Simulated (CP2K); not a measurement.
# GaN (F-43m) in CP2K: notebook

The runs below take GaN through band structure, with PBE, HLE16.

Program: CP2K 2026.2. These are calculated values, not measurements. Logs are shortened: lines on timing, memory, paths and dates and some standing lists are left out, and cuts for length are marked.

**Measured values to compare with.**

A printed reference work, textbook reports, for a bulk crystal of GaN at 0 K: band gap 3.299 eV (direct).

How close the calculation comes is told below.

## Step 1: The structure

The structure is cubic, space group F-43m (No. 216). Conventional cell: a = 4.507 Å, b = 4.507 Å, c = 4.507 Å, α = 90.00°, β = 90.00°, γ = 90.00°. Ga (site symmetry -43m) has 4 N at 1.95 Å as nearest neighbours. Around N (site symmetry -43m) lie 4 Ga at 1.95 Å.

The cell is a database's computed one.

## Step 2: Band structure, PBE

The input, gan_bands.inp:

```
&GLOBAL
  PROJECT gan_bands
  RUN_TYPE ENERGY_FORCE
  PRINT_LEVEL LOW
&END GLOBAL
&FORCE_EVAL
  METHOD QS
  STRESS_TENSOR ANALYTICAL
  &DFT
    BASIS_SET_FILE_NAME BASIS_MOLOPT
    POTENTIAL_FILE_NAME GTH_POTENTIALS
    &MGRID
      CUTOFF 450
      REL_CUTOFF 60
      NGRIDS 5
    &END MGRID
    &QS
      METHOD GPW
      EPS_DEFAULT 1.0E-10
    &END QS
    &KPOINTS
      SCHEME MONKHORST-PACK 10 10 10
      GAMMA_CENTERED T
      SYMMETRY T
      SYMMETRY_BACKEND SPGLIB
    &END KPOINTS
    &SCF
      SCF_GUESS ATOMIC
      EPS_SCF 1.0E-6
      MAX_SCF 100
      ADDED_MOS 10
      CHOLESKY OFF
      EPS_EIGVAL 1.0E-7
      &DIAGONALIZATION ON
        ALGORITHM STANDARD
      &END DIAGONALIZATION
      &MIXING ON
        METHOD BROYDEN_MIXING
        ALPHA 0.4
        BETA 1.5
        NBUFFER 8
      &END MIXING
      &SMEAR ON
        METHOD FERMI_DIRAC
        ELECTRONIC_TEMPERATURE 580.23
      &END SMEAR
    &END SCF
    &XC
      &XC_FUNCTIONAL PBE
      &END XC_FUNCTIONAL
    &END XC
    &PRINT
      &KPOINTS ON
      &END KPOINTS
      &MULLIKEN ON
      &END MULLIKEN
      &MO ON
        ENERGIES T
        OCCUPATION_NUMBERS T
        &EACH
          QS_SCF 0
        &END EACH
        ADD_LAST NUMERIC
      &END MO
      &BAND_STRUCTURE
        FILE_NAME bands.bs
        ADDED_MOS 4
        &KPOINT_SET
          UNITS B_VECTOR
          NPOINTS 8
          SPECIAL_POINT GAMMA 0.00000000 0.00000000 0.00000000
          SPECIAL_POINT X 0.50000000 0.00000000 0.50000000
          SPECIAL_POINT W 0.50000000 0.25000000 0.75000000
          SPECIAL_POINT K 0.37500000 0.37500000 0.75000000
          SPECIAL_POINT GAMMA 0.00000000 0.00000000 0.00000000
          SPECIAL_POINT L 0.50000000 0.50000000 0.50000000
          SPECIAL_POINT U 0.62500000 0.25000000 0.62500000
          SPECIAL_POINT W 0.50000000 0.25000000 0.75000000
          SPECIAL_POINT L 0.50000000 0.50000000 0.50000000
          SPECIAL_POINT K 0.37500000 0.37500000 0.75000000
        &END KPOINT_SET
        &KPOINT_SET
          UNITS B_VECTOR
          NPOINTS 8
          SPECIAL_POINT U 0.62500000 0.25000000 0.62500000
          SPECIAL_POINT X 0.50000000 0.00000000 0.50000000
        &END KPOINT_SET
      &END BAND_STRUCTURE
    &END PRINT
  &END DFT
  &SUBSYS
    &CELL
      ABC 3.1869311219 3.1869311219 3.1869311220
      ALPHA_BETA_GAMMA 59.9999999991 59.9999999995 59.9999999994
      PERIODIC XYZ
    &END CELL
    &COORD
      SCALED
      Ga  0.0000000000 0.0000000000 0.0000000000
      N   0.2500000000 0.2500000000 0.2500000000
    &END COORD
    &KIND Ga
      BASIS_SET DZVP-MOLOPT-SR-GTH-q13
      POTENTIAL GTH-PBE-q13
    &END KIND
    &KIND N
      BASIS_SET DZVP-MOLOPT-SR-GTH-q5
      POTENTIAL GTH-PBE-q5
    &END KIND
    &PRINT
      &ATOMIC_COORDINATES ON
      &END ATOMIC_COORDINATES
      &CELL ON
      &END CELL
      &SYMMETRY ON
      &END SYMMETRY
    &END PRINT
  &END SUBSYS
  &PRINT
    &FORCES ON
    &END FORCES
    &STRESS_TENSOR ON
    &END STRESS_TENSOR
  &END PRINT
&END FORCE_EVAL
```

Potentials or basis: GTH_POTENTIALS Ga GTH-PBE-q13, N GTH-PBE-q5; DZVP-MOLOPT-SR-GTH basis.

Launch:

```console
OMP_NUM_THREADS=1 cp2k.psmp -i gan_bands.inp -o gan_bands.out
```

gan_bands.out:

```text

 CP2K| version string:                                       CP2K version 2026.2
 CP2K| Input file name                                             gan_bands.inp

 GLOBAL| Force Environment number                                              1
 GLOBAL| Basis set file name                                        BASIS_MOLOPT
 GLOBAL| Potential file name                                      GTH_POTENTIALS
 GLOBAL| MM Potential file name                                     MM_POTENTIAL
 GLOBAL| Coordinate file name                                      __STD_INPUT__
 GLOBAL| Method name                                                        CP2K
 GLOBAL| Project name                                                  gan_bands
 GLOBAL| Run type                                                   ENERGY_FORCE
 GLOBAL| FFT library                                                       FFTW3
 GLOBAL| Diagonalization library                                       ScaLAPACK
 GLOBAL| Cholesky decomposition library                                ScaLAPACK
 GLOBAL| DGEMM library                                                      BLAS
 GLOBAL| Direct generalized diagonalization requested                          F
 GLOBAL| Matrix multiplication library                                 ScaLAPACK
 GLOBAL| Global print level                                                  LOW
 GLOBAL| Total number of message passing processes                             1
 GLOBAL| Number of threads for this process                                    1
 GLOBAL| CPU model name                                                  UNKNOWN

 CELL| Volume [angstrom^3]:                                            22.887746
 CELL| Vector a [angstrom]:       3.187     0.000     0.000   |a| =     3.186931
 CELL| Vector b [angstrom]:       1.593     2.760     0.000   |b| =     3.186931
 CELL| Vector c [angstrom]:       1.593     0.920     2.602   |c| =     3.186931
 CELL| Angle (b,c), alpha [degree]:                                    60.000000
 CELL| Angle (a,c), beta  [degree]:                                    60.000000
 CELL| Angle (a,b), gamma [degree]:                                    60.000000
 CELL| Numerically orthorhombic:                                              NO
 CELL| Periodicity                                                           XYZ

 CELL_REF| Volume [angstrom^3]:                                        22.887746
 CELL_REF| Vector a [angstrom     3.187     0.000     0.000   |a| =     3.186931
 CELL_REF| Vector b [angstrom     1.593     2.760     0.000   |b| =     3.186931
 CELL_REF| Vector c [angstrom     1.593     0.920     2.602   |c| =     3.186931
 CELL_REF| Angle (b,c), alpha [degree]:                                60.000000
 CELL_REF| Angle (a,c), beta  [degree]:                                60.000000
 CELL_REF| Angle (a,b), gamma [degree]:                                60.000000
 CELL_REF| Numerically orthorhombic:                                          NO
 CELL_REF| Periodicity                                                       XYZ
[... 9 lines left out ...]
 TOTAL NUMBERS AND MAXIMUM NUMBERS

  Total number of            - Atomic kinds:                                   2
                             - Atoms:                                          2
                             - Shell sets:                                     2
                             - Shells:                                        12
                             - Primitive Cartesian functions:                 11
                             - Cartesian basis functions:                     44
                             - Spherical basis functions:                     38

  Maximum angular momentum of- Orbital basis functions:                        3
                             - Local part of the GTH pseudopotential:          2
                             - Non-local part of the GTH pseudopotential:      4

 MODULE QUICKSTEP: ATOMIC COORDINATES IN ANGSTROM

   Atom Kind Element         X             Y             Z       Z(eff)     Mass
      1    1 Ga   31      0.000000      0.000000      0.000000  13.0000  69.7230
      2    2 N     7      1.593466      0.919988      0.650530   5.0000  14.0067

 Crystal Symmetry Information
       International Symbol:                                               F-43m
       Point Group Symbol:                                                  -43m
       Schoenflies Symbol:                                                  Td^2
       Number of Symmetry Operations:                                         24

 SCF PARAMETERS         Density guess:                                    ATOMIC
                        --------------------------------------------------------
                        max_scf:                                             100
[... 36 lines left out ...]
 BRILLOUIN|     3           0.02400       -0.40000       -0.40000       -0.20000
 BRILLOUIN|     4           0.02400       -0.40000       -0.40000       -0.10000
 BRILLOUIN|     5           0.00600       -0.40000       -0.40000        0.00000
 BRILLOUIN|     6           0.02400       -0.40000       -0.40000        0.10000
[... 32 lines left out ...]
 BRILLOUIN|    39           0.00800       -0.20000       -0.20000       -0.20000
 BRILLOUIN|    40           0.02400       -0.20000       -0.20000       -0.10000
 [... further k-points ...]
 *******************************************************************************

 Extrapolation method: initial_guess

 Number of electrons:                                                         18
 Number of occupied orbitals:                                                  9
 Number of molecular orbitals:                                                19

 Number of orbital functions:                                                 38
 Number of independent orbital functions:                                     38

 SCF WAVEFUNCTION OPTIMIZATION

  Step     Update method      Time    Convergence         Total energy    Change
  ------------------------------------------------------------------------------
     1 NoMix/Diag. 0.40E+00    4.4     1.75966300       -84.7023727565 -8.47E+01
     2 Broy./Diag. 0.40E+00    3.6     0.19596459       -83.2788727359  1.42E+00
     3 Broy./Diag. 0.40E+00    3.6     0.14203010       -84.2092714458 -9.30E-01
     4 Broy./Diag. 0.40E+00    3.7     0.02191845       -84.5678635384 -3.59E-01
     5 Broy./Diag. 0.40E+00    3.7     0.00448827       -84.5442041443  2.37E-02
     6 Broy./Diag. 0.40E+00    3.6     0.00455047       -84.5604254647 -1.62E-02
     7 Broy./Diag. 0.40E+00    3.6     0.00065246       -84.5673518983 -6.93E-03
     8 Broy./Diag. 0.40E+00    3.6     0.00017888       -84.5690657815 -1.71E-03
     9 Broy./Diag. 0.40E+00    3.7     0.00003575       -84.5701009182 -1.04E-03
    10 Broy./Diag. 0.40E+00    3.8     0.00001240       -84.5698235055  2.77E-04
    11 Broy./Diag. 0.40E+00    3.7     0.00000797       -84.5697991914  2.43E-05
    12 Broy./Diag. 0.40E+00    3.6     0.00000253       -84.5698177030 -1.85E-05
    13 Broy./Diag. 0.40E+00    3.6     0.00000325       -84.5698072603  1.04E-05
    14 Broy./Diag. 0.40E+00    3.7     0.00000070       -84.5698036916  3.57E-06

  *** SCF run converged in    14 steps ***

  Electronic density on regular grids:        -17.9999999632        0.0000000368
  Core density on regular grids:               17.9999999988       -0.0000000012
  Total charge density on r-space grids:        0.0000000355
  Total charge density g-space grids:           0.0000000355

  Overlap energy of the core charge distribution:               0.00000000519370
  Self energy of the core charge distribution:               -122.14453681889931
  Core Hamiltonian energy:                                     36.66187076060286
  Hartree energy:                                              13.72984365342598
  Exchange-correlation energy:                                -12.81698129187576
  Electronic entropic energy:                                  -0.00000000001221
  Fermi energy:                                                 0.25275238025950

  Total energy:                                               -84.56980369156474
  Total energy (extrapolated to T->0):                        -84.56980369155863

 MO| EIGENVALUES AND OCCUPATION NUMBERS FOR K POINT 1
 MO|
 MO|  Index      Eigenvalue [a.u.]        Eigenvalue [eV]             Occupation
 MO|      1              -0.337664              -9.188295               2.000000
 MO|      2              -0.278131              -7.568341               2.000000
 MO|      3              -0.278131              -7.568340               2.000000
 MO|      4              -0.268348              -7.302123               2.000000
 MO|      5              -0.268348              -7.302123               2.000000
 MO|      6              -0.235354              -6.404314               2.000000
[... 347 lines left out ...]
 MO|     18               1.310340              35.656161               0.000000
 MO|     19               1.441186              39.216665               0.000000
 MO| Sum:                                                              18.000000
 MO| E(Fermi):            0.252752 a.u.          6.877742 eV
 MO| Band gap:            0.265393 a.u.          7.221714 eV

 [... the levels of further k-points ...]

 !-----------------------------------------------------------------------------!
                     Mulliken Population Analysis

 #  Atom  Element  Kind  Atomic population                           Net charge
       1     Ga       1         12.462278                              0.537722
       2     N        2          5.537722                             -0.537722
 # Total charge                             18.000000                 -0.000000

 !-----------------------------------------------------------------------------!

 KPOINTS| Band Structure Calculation
 KPOINTS| Number of k-point sets                                               2
 KPOINTS| Number of added MOs/bands                                            4
 KPOINTS| Number of k-points in set    1                                      73
 KPOINTS| In units of b-vector [2pi/Bohr]
 KPOINTS| Special point     1       GAMMA     0.000000     0.000000     0.000000
 KPOINTS| Special point     2           X     0.500000     0.000000     0.500000
 KPOINTS| Special point     3           W     0.500000     0.250000     0.750000
 KPOINTS| Special point     4           K     0.375000     0.375000     0.750000
 KPOINTS| Special point     5       GAMMA     0.000000     0.000000     0.000000
 KPOINTS| Special point     6           L     0.500000     0.500000     0.500000
 KPOINTS| Special point     7           U     0.625000     0.250000     0.625000
 KPOINTS| Special point     8           W     0.500000     0.250000     0.750000
 KPOINTS| Special point     9           L     0.500000     0.500000     0.500000
 KPOINTS| Special point    10           K     0.375000     0.375000     0.750000
 KPOINTS| Number of k-points in set    2                                       9
 KPOINTS| In units of b-vector [2pi/Bohr]
 KPOINTS| Special point     1           U     0.625000     0.250000     0.625000
 KPOINTS| Special point     2           X     0.500000     0.000000     0.500000

 ENERGY| Total FORCE_EVAL ( QS ) energy [hartree]            -84.569802843412887

 FORCES| Atomic forces [hartree/bohr]
 FORCES|   Atom     x               y               z               |f|
 FORCES|      1 -2.31809381E-05 -1.34052604E-05 -9.40671112E-06   2.83820914E-05
 FORCES|      2  4.44526269E-05  2.56865043E-05  1.80908405E-05   5.44344657E-05
 FORCES| Sum     2.12716888E-05  1.22812440E-05  8.68412941E-06
 FORCES| Total atomic force                                       2.60524049E-05

 STRESS| Analytical stress tensor [bar]
 STRESS|                        x                   y                   z
 STRESS|      x        7.53823475020E+04   8.72357573044E+02   6.16741171162E+02
 STRESS|      y        8.72357573044E+02   7.43759179618E+04   3.55575168816E+02
 STRESS|      z        6.16741171162E+02   3.55575168816E+02   7.41234057768E+04
 STRESS| 1/3 Trace                                             7.46272237468E+04
 STRESS| Determinant                                           4.15488759329E+14

 STRESS| Eigenvectors and eigenvalues of the analytical stress tensor [bar]
 STRESS|                        1                   2                   3
 STRESS| Eigenvalues   7.38713813810E+04   7.38724766810E+04   7.61378131785E+04
 STRESS|      x          -0.539235475100     -0.206334429971      0.816487112821
 STRESS|      y           0.416509668144      0.777302356311      0.471509006505
 STRESS|      z           0.731945898777     -0.594329159542      0.333208720448
```

Wall time 62 s (1 thread of Arm Neoverse V2, shared host); peak memory 0.27 GiB.

Results:

- Free energy: -2301.2614 eV
- Pressure: 7.5 GPa
- Band gap on the k mesh: 1.71 eV, direct
- Band gap along the path: 1.71 eV, direct
- Mulliken charges: Ga +0.54; N -0.54 e

Levels at the corners of the path, in eV from the valence-band top:
```csv
point,band 6,band 7,band 8,band 9,band 10,band 11,band 12,band 13
Γ,-13.31,0.00,0.00,0.00,1.71,10.50,10.50,10.50
X,-11.58,-6.19,-2.75,-2.75,3.41,7.04,12.73,14.29
W,-11.29,-5.76,-3.74,-3.70,6.33,8.40,10.49,11.46
K,-11.41,-5.93,-4.31,-2.22,5.10,7.93,11.26,13.25
Γ,-13.31,0.00,0.00,0.00,1.71,10.50,10.50,10.50
L,-12.02,-7.10,-1.00,-1.00,4.61,8.89,10.88,10.88
U,-11.41,-5.93,-4.31,-2.22,5.10,7.93,11.26,13.25
W,-11.29,-5.76,-3.74,-3.70,6.33,8.40,10.49,11.46
L,-12.02,-7.10,-1.00,-1.00,4.61,8.89,10.88,10.88
K,-11.41,-5.93,-4.31,-2.22,5.10,7.93,11.26,13.25
U,-11.41,-5.93,-4.31,-2.22,5.10,7.93,11.26,13.25
X,-11.58,-6.19,-2.75,-2.75,3.41,7.04,12.73,14.29
```

Caveat: Mulliken charges move with the basis; the basis of atomic orbitals isn't converged, which shifts pressures, moduli and gaps; the run breaks the cell's symmetry a little.

## Step 3: Band structure, PBE, spin-orbit coupling, no magnetisation

Edit gan_bands.inp of step 2 so:

```diff
@@ -10,3 +10,3 @@
     BASIS_SET_FILE_NAME BASIS_MOLOPT
-    POTENTIAL_FILE_NAME GTH_POTENTIALS
+    POTENTIAL_FILE_NAME GTH_SOC_POTENTIALS
     &MGRID
@@ -23,4 +23,2 @@
       GAMMA_CENTERED T
-      SYMMETRY T
-      SYMMETRY_BACKEND SPGLIB
     &END KPOINTS
@@ -64,28 +62,23 @@
       &END MO
-      &BAND_STRUCTURE
-        FILE_NAME bands.bs
-        ADDED_MOS 4
-        &KPOINT_SET
-          UNITS B_VECTOR
-          NPOINTS 8
-          SPECIAL_POINT GAMMA 0.00000000 0.00000000 0.00000000
-          SPECIAL_POINT X 0.50000000 0.00000000 0.50000000
-          SPECIAL_POINT W 0.50000000 0.25000000 0.75000000
-          SPECIAL_POINT K 0.37500000 0.37500000 0.75000000
-          SPECIAL_POINT GAMMA 0.00000000 0.00000000 0.00000000
-          SPECIAL_POINT L 0.50000000 0.50000000 0.50000000
-          SPECIAL_POINT U 0.62500000 0.25000000 0.62500000
-          SPECIAL_POINT W 0.50000000 0.25000000 0.75000000
-          SPECIAL_POINT L 0.50000000 0.50000000 0.50000000
-          SPECIAL_POINT K 0.37500000 0.37500000 0.75000000
-        &END KPOINT_SET
-        &KPOINT_SET
-          UNITS B_VECTOR
-          NPOINTS 8
-          SPECIAL_POINT U 0.62500000 0.25000000 0.62500000
-          SPECIAL_POINT X 0.50000000 0.00000000 0.50000000
-        &END KPOINT_SET
-      &END BAND_STRUCTURE
     &END PRINT
   &END DFT
+  &PROPERTIES
+    &BANDSTRUCTURE ON
+      &BANDSTRUCTURE_PATH
+        NPOINTS 8
+        SPECIAL_POINT GAMMA 0.00000000 0.00000000 0.00000000
+        SPECIAL_POINT X 0.50000000 0.00000000 0.50000000
+        SPECIAL_POINT W 0.50000000 0.25000000 0.75000000
+        SPECIAL_POINT K 0.37500000 0.37500000 0.75000000
+        SPECIAL_POINT GAMMA 0.00000000 0.00000000 0.00000000
+        SPECIAL_POINT L 0.50000000 0.50000000 0.50000000
+        SPECIAL_POINT U 0.62500000 0.25000000 0.62500000
+        SPECIAL_POINT W 0.50000000 0.25000000 0.75000000
+        SPECIAL_POINT L 0.50000000 0.50000000 0.50000000
+        SPECIAL_POINT K 0.37500000 0.37500000 0.75000000
+      &END BANDSTRUCTURE_PATH
+      &SOC ON
+      &END SOC
+    &END BANDSTRUCTURE
+  &END PROPERTIES
   &SUBSYS
```

Potentials or basis: GTH_SOC_POTENTIALS Ga GTH-PBE-q13, N GTH-PBE-q5; DZVP-MOLOPT-SR-GTH basis.

Launch:

```console
OMP_NUM_THREADS=1 cp2k.psmp -i gan_bands.inp -o gan_bands.out
```

Run time: 90 s. Hardware: 1 thread of Arm Neoverse V2, shared host; peak memory 0.48 GiB.

It converged, with:

```yaml
Free_energy: -2301.2614 eV
Pressure: 7.5 GPa
Band_gap_along_the_path: 1.71 eV, direct
Mulliken_charges: Ga +0.54; N -0.54 e
```

Caveat: Mulliken charges move with the basis; the basis of atomic orbitals isn't converged, which shifts pressures, moduli and gaps; the run breaks the cell's symmetry a little.

(Part 1 of 2 ends here.)
